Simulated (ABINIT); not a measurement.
# ErN (Fm-3m) in ABINIT: optical spectrum with PBE

Aim: the optical spectrum of ErN with PBE.

All numbers are computed with ABINIT 10.8.3 (patched build); they aren't measurements. Logs are shortened: lines on timing, memory, paths and dates and some standing lists are left out, and cuts for length are marked. The log counts tension as positive stress, the text compression.

### 1 The crystal as given

It takes space group Fm-3m (No. 225, cubic). Conventional cell: a = 4.848 Å, b = 4.848 Å, c = 4.848 Å, α = 90.00°, β = 90.00°, γ = 90.00°. Er (site symmetry m-3m) is surrounded by 6 N at 2.42 Å. N (site symmetry m-3m) is surrounded by 6 Er at 2.42 Å.

### 2 Optical spectrum, PBE, collinear spin, ferromagnetic start

File run.abi:

```
# Datasets
ndtset 3

# Pseudopotentials
pp_dirpath "./"
pseudos "Er.upf, N.upf"

# Structure
acell 3*1.0 Angstrom
rprim
     0.0000000000     2.4240500000     2.4240500000
     2.4240500000     0.0000000000     2.4240500000
     2.4240500000     2.4240500000     0.0000000000
ntypat 2
znucl 68 7
natom 2
typat 1 2
xred
            0.0            0.0            0.0
            1/2            1/2            1/2

# Plane-wave basis
ecut 36.0

# k points
ngkpt 6 6 6
nshiftk 4
shiftk
     0.5000000000     0.5000000000     0.5000000000
     0.5000000000     0.0000000000     0.0000000000
     0.0000000000     0.5000000000     0.0000000000
     0.0000000000     0.0000000000     0.5000000000
istwfk *1

# Exchange and correlation
ixc 11

# Bands and occupations
occopt 3
tsmear 0.0272 eV

# Spin
nsppol 2
spinat
     0.0000000000     0.0000000000     3.0000000000
     0.0000000000     0.0000000000     0.0000000000

# SCF cycle
nstep 80
nline 3

# Output
iomode 3
prteig 0
prtebands 0

# Dataset 1: ground state
nband1 16
tolvrs1 1.0e-12
prtden1 1
prtwf1 0
kptopt1 1

# Dataset 2: empty bands at fixed density
iscf2 -3
getden2 1
nband2 24
nbdbuf2 4
tolwfr2 1.0e-12
nstep2 120
prtden2 0
kptopt2 1

# Dataset 3: wave functions and velocity matrix elements in the full zone
optdriver3 8
wfk_task3 "wfk_optics_fullbz"
getwfk3 2
nband3 20
kptopt3 1
prtevk3 1
inclvkb3 2
```

File optic.abi:

```
&FILES
 ddkfile_1 = 'runo_DS3_1_EVK.nc',
 ddkfile_2 = 'runo_DS3_2_EVK.nc',
 ddkfile_3 = 'runo_DS3_3_EVK.nc',
 wfkfile = 'runo_DS3_WFK.nc'
/
&PARAMETERS
 broadening = 0.007350,
 domega = 0.002,
 maxomega = 0.8,
 scissor = 0.000000,
 tolerance = 0.002
/
&COMPUTATIONS
 num_lin_comp = 1,
 lin_comp = 11,
 num_nonlin_comp = 0
/
```

Potentials or basis: PseudoDojo NC SR PBE v0.4 lanthanides 3+ (4f in core; v0.4.1 standard for the other elements).

Command:

```bash
$ abinit run.abi > log 2>&1
$ optic optic.abi > optic.log 2>&1
```

run.abo:

```text
.Version 10.8.3 of ABINIT
 DATASET    1 : space group Fm -3 m (#225); Bravais cF (face-center cubic)
================================================================================
 Values of the parameters that define the memory need for DATASET  1.
     intxc =       0    ionmov =       0      iscf =       7    lmnmax =       7
     lnmax =       7     mgfft =      36  mpssoang =       4    mqgrid =    3001
     natom =       2  nloc_mem =       1    nspden =       2   nspinor =       1
    nsppol =       2      nsym =      48    n1xccc =    2501    ntypat =       2
    occopt =       3   xclevel =       2
       mpw =        1999          nfft =       46656          nkpt =          28
================================================================================
================================================================================
[... 13 lines left out ...]
 DATASET    3 : space group Fm -3 m (#225); Bravais cF (face-center cubic)
================================================================================
 Values of the parameters that define the memory need for DATASET  3.
     intxc =       0    ionmov =       0      iscf =       7    lmnmax =       7
     lnmax =       7     mgfft =      36  mpssoang =       4    mqgrid =    3001
     natom =       2  nloc_mem =       1    nspden =       2   nspinor =       1
    nsppol =       2      nsym =      48    n1xccc =    2501    ntypat =       2
    occopt =       3   xclevel =       2
       mpw =        1999          nfft =       46656          nkpt =          28
================================================================================
================================================================================

--------------------------------------------------------------------------------
------------- Echo of variables that govern the present computation ------------
--------------------------------------------------------------------------------
 -outvars: echo values of preprocessed input variables --------
            acell      1.8897261259E+00  1.8897261259E+00  1.8897261259E+00 Bohr
              amu      1.67260000E+02  1.40067400E+01
             ecut      3.60000000E+01 Hartree
           getden1          0
           getden2          1
           getden3          0
           getwfk1          0
           getwfk2          0
           getwfk3          2
             iscf1          7
             iscf2         -3
             iscf3          7
              ixc          11
           jdtset        1    2    3
         kptrlatt        6   -6    6     -6    6    6     -6   -6    6
          kptrlen      5.49694874E+01
            natom           2
            nband1         16
            nband2         24
            nband3         20
           nbdbuf1          0
           nbdbuf2          4
           nbdbuf3          0
           ndtset           3
            ngfft          36      36      36
             nkpt          28
            nline           3
           nspden           2
           nsppol           2
            nstep1         80
            nstep2        120
            nstep3         80
             nsym          48
           ntypat           2
           occopt           3
        optdriver1          0
        optdriver2          0
        optdriver3          8
           prtden1          1
           prtden2          0
           prtden3          1
        prtebands           0
           prteig           0
           prtevk1          0
           prtevk2          0
           prtevk3          1
            prtwf1          0
            prtwf2          1
            prtwf3          1
            rprim      0.0000000000E+00  2.4240500000E+00  2.4240500000E+00
                       2.4240500000E+00  0.0000000000E+00  2.4240500000E+00
                       2.4240500000E+00  2.4240500000E+00  0.0000000000E+00
           shiftk      5.00000000E-01  5.00000000E-01  5.00000000E-01
          spgroup         225
           spinat      0.0000000000E+00  0.0000000000E+00  3.0000000000E+00
                       0.0000000000E+00  0.0000000000E+00  0.0000000000E+00
           tolvrs1     1.00000000E-12
           tolvrs2     0.00000000E+00
           tolvrs3     0.00000000E+00
           tolwfr1     0.00000000E+00
[... 274 lines left out ...]
lattice_angles: [ 60.000,  60.000,  60.000, ] # degrees, (23, 13, 12)
lattice_volume:   1.9224335E+02
convergence: {deltae:  0.000E+00, res2:  0.000E+00, residm:  9.920E-13, diffor:  0.000E+00, }
etotal    :  -5.56481617E+01
entropy   :   0.00000000E+00
fermie    :   2.89575686E-01
cartesian_stress_tensor: null
pressure_GPa: null
xred      :
- [  0.0000E+00,   0.0000E+00,   0.0000E+00, Er]
- [  5.0000E-01,   5.0000E-01,   5.0000E-01,  N]
cartesian_forces: null
force_length_stats: {min: null, max: null, mean: null, }
...

 Integrated electronic and magnetization densities in atomic spheres:
 ------------------------------------------------------------------------------------------------------------
 Radius=ratsph(iatom), smearing ratsm=  0.0000. Diff(up-dn)=approximate z local magnetic moment.
    Atom    Radius    up_density   dn_density  Total(up+dn)  Diff(up-dn)
    1 Er   2.00000     3.784107     3.784107      7.568214     0.000000
    2  N   2.00000     2.524154     2.524154      5.048308     0.000000
 ------------------------------------------------------------------------------------------------------------
  Sum:                 6.308261     6.308261     12.616523     0.000000
 Total magnetization (from the atomic spheres):                0.000000
 Total magnetization (exact up - dn):                         -0.000000

================================================================================

 ----iterations are completed or convergence reached----

 Mean square residual over all n,k,spin=   42.256E-14; max=  99.199E-14
 reduced coordinates (array xred) for    2 atoms
       0.000000000000      0.000000000000      0.000000000000
       0.500000000000      0.500000000000      0.500000000000

 cartesian coordinates (angstrom) at end:
    1      0.00000000000000     0.00000000000000     0.00000000000000
    2      2.42405000000000     2.42405000000000     2.42405000000000
 length scales=  1.889726125908  1.889726125908  1.889726125908 bohr
              =  1.000000000000  1.000000000000  1.000000000000 angstroms
 Eigenvalues (hartree) for nkpt=  28  k points, SPIN UP:
 kpt#   1, nband= 24, wtk=  0.02778, kpt= -0.0833 -0.1667  0.0000 (reduced coord)
  -1.51737   -0.55495   -0.54841   -0.54789   -0.19155    0.21978    0.26016    0.26424
   0.38693    0.43593    0.44129    0.45902    0.50587    0.55668    0.76327    1.04360
   1.06772    1.14337    1.19840    1.23899    1.27517    1.27518    1.34124    1.37786
      occupation numbers for kpt#   1
   1.00000    1.00000    1.00000    1.00000    1.00000    1.00000    1.00000    1.00000
   0.00000    0.00000    0.00000    0.00000    0.00000    0.00000    0.00000    0.00000
   0.00000    0.00000    0.00000    0.00000    0.00000    0.00000    0.00000    0.00000
 prteigrs : prtvol=0 or 1, do not print more k-points.

 Eigenvalues (hartree) for nkpt=  28  k points, SPIN DOWN:
 kpt#   1, nband= 24, wtk=  0.02778, kpt= -0.0833 -0.1667  0.0000 (reduced coord)
  -1.51737   -0.55495   -0.54841   -0.54789   -0.19155    0.21978    0.26016    0.26424
   0.38693    0.43593    0.44129    0.45902    0.50587    0.55668    0.76327    1.04360
   1.06772    1.14337    1.19840    1.23899    1.27517    1.27518    1.34124    1.37786
      occupation numbers for kpt#   1
   1.00000    1.00000    1.00000    1.00000    1.00000    1.00000    1.00000    1.00000
   0.00000    0.00000    0.00000    0.00000    0.00000    0.00000    0.00000    0.00000
   0.00000    0.00000    0.00000    0.00000    0.00000    0.00000    0.00000    0.00000
 prteigrs : prtvol=0 or 1, do not print more k-points.

--- !EnergyTerms
iteration_state     : {dtset: 2, }
comment             : Components of total free energy in Hartree
kinetic             :  1.81987081804164E+01
hartree             :  6.33849271567408E+00
xc                  : -1.46471418940013E+01
Ewald energy        : -4.30744682742129E+01
psp_core            :  2.78271111074035E+00
local_psp           : -2.40989453674201E+01
non_local_psp       : -1.14751845042838E+00
internal            : -5.56481619792318E+01
'-kT*entropy'       : -5.42804439518322E-11
total_energy        : -5.56481619792861E+01
...

--- !EnergyTermsDC
iteration_state     : {dtset: 2, }
comment             : '"Double-counting" decomposition of free energy'
band_energy         : -5.48152794233154E+00
Ewald energy        : -4.30744682742129E+01
psp_core            :  2.78271111074035E+00
xc_dc               : -9.87487660331113E+00
internal            : -5.56481617091152E+01
'-kT*entropy'       : -5.42804439518322E-11
total_energy_dc     : -5.56481617091695E+01
...

================================================================================
== DATASET  3 ==================================================================

--- !DatasetInfo
iteration_state: {dtset: 3, }
dimensions: {natom: 2, nkpt: 28, mband: 20, nsppol: 2, nspinor: 1, nspden: 2, mpw: 1999, }
cutoff_energies: {ecut:  36.0, pawecutdg:  -1.0, }
electrons: {nelect:   1.60000000E+01, charge:   0.00000000E+00, occopt:   3.00000000E+00, tsmear:   9.99581563E-04, }
meta: {optdriver: 8, wfk_task: 7, }
...

 mkfilename : getwfk/=0, take file _WFK from output of DATASET   2.

 Exchange-correlation functional for the present dataset will be:
  GGA: Perdew-Burke-Ernzerhof functional - ixc=11
  J.P.Perdew, K.Burke, M.Ernzerhof, PRL 77, 3865 (1996)

--------------------------------------------------------------------------------

 Computation of velocity matrix elements (DDK)

 Parameters extracted from the Abinit header:
    ecut:     36.0
    nkpt:    864
    mband:   24
    nsppol:  2
    nspinor: 1
    useylm:  0
    inclvkb: 2
    bmin: 1, bmax: 24
    Computing diagonal and off-diagonal matrix elements
    Between band index bmin: 1, bmax: 24

== END DATASET(S) ==============================================================
================================================================================

 -outvars: echo values of variables after computation  --------
            acell      1.8897261259E+00  1.8897261259E+00  1.8897261259E+00 Bohr
           etotal1    -5.5648161709E+01
           etotal2    -5.5648161709E+01
           etotal3     0.0000000000E+00
            fcart1    -0.0000000000E+00 -0.0000000000E+00 -0.0000000000E+00
                      -0.0000000000E+00 -0.0000000000E+00 -0.0000000000E+00
            fcart3     0.0000000000E+00  0.0000000000E+00  0.0000000000E+00
                       0.0000000000E+00  0.0000000000E+00  0.0000000000E+00
            rprim      0.0000000000E+00  2.4240500000E+00  2.4240500000E+00
                       2.4240500000E+00  0.0000000000E+00  2.4240500000E+00
                       2.4240500000E+00  2.4240500000E+00  0.0000000000E+00
           strten1     7.3902028092E-05  7.3902028092E-05  7.3902028092E-05
                       0.0000000000E+00  0.0000000000E+00  0.0000000000E+00
           strten3     0.0000000000E+00  0.0000000000E+00  0.0000000000E+00
                       0.0000000000E+00  0.0000000000E+00  0.0000000000E+00
           xangst      0.0000000000E+00  0.0000000000E+00  0.0000000000E+00
                       2.4240500000E+00  2.4240500000E+00  2.4240500000E+00
             xred      0.0000000000E+00  0.0000000000E+00  0.0000000000E+00
                       5.0000000000E-01  5.0000000000E-01  5.0000000000E-01
 Calculation completed.
```

Wall time 2.6 min (1 thread of Arm Neoverse V2, shared host); peak memory 1.4 GiB.

Results:

- Free energy: -1514.2636 eV
- Pressure: -2.2 GPa
- Net moment: 0.00 μB per cell

Dielectric function (mean over the directions given):
| energy (eV) | real part | imaginary part |
| --- | --- | --- |
| 0.33 | 11.61 | 2.42 |
| 0.98 | 14.24 | 3.05 |
| 1.63 | 6.01 | 8.17 |
| 2.29 | 5.41 | 4.24 |
| 2.94 | 7.27 | 5.25 |
| 3.70 | 4.94 | 5.38 |
| 4.35 | 4.25 | 4.51 |
| 5.01 | 5.08 | 3.81 |
| 5.66 | 5.48 | 4.45 |
| 6.31 | 3.76 | 6.36 |
| 7.08 | 3.22 | 6.29 |
| 7.73 | 2.15 | 7.95 |
| 8.38 | 1.39 | 6.62 |
| 9.03 | 1.14 | 6.56 |
| 9.69 | -1.02 | 6.38 |
| 10.45 | -2.42 | 4.58 |
| 11.10 | -2.13 | 2.75 |
| 11.76 | -0.64 | 1.67 |
| 12.41 | -0.66 | 1.71 |
| 13.06 | -0.49 | 1.81 |
| 13.82 | -0.27 | 1.78 |
| 14.48 | -0.42 | 1.20 |
| 15.13 | 0.04 | 1.19 |
| 15.78 | -0.09 | 0.91 |
| 16.44 | 0.37 | 0.77 |
| 17.20 | 0.68 | 1.21 |
| 17.85 | 0.09 | 1.00 |
| 18.50 | 0.18 | 0.71 |
| 19.16 | 0.35 | 0.56 |
| 19.92 | 0.50 | 0.41 |

Caveat: the cutoff is short for stress, so the pressure is rough; the intraband (Drude) term is left out; the magnetic or orbital state may not be the lowest; spectra need much finer meshes, so this one isn't converged; independent-particle spectra lack excitons; spin-orbit coupling is left out, which moves the levels of the heavy elements; the 4f electrons are frozen in the core as for a trivalent ion, so they carry no moment and show no levels.
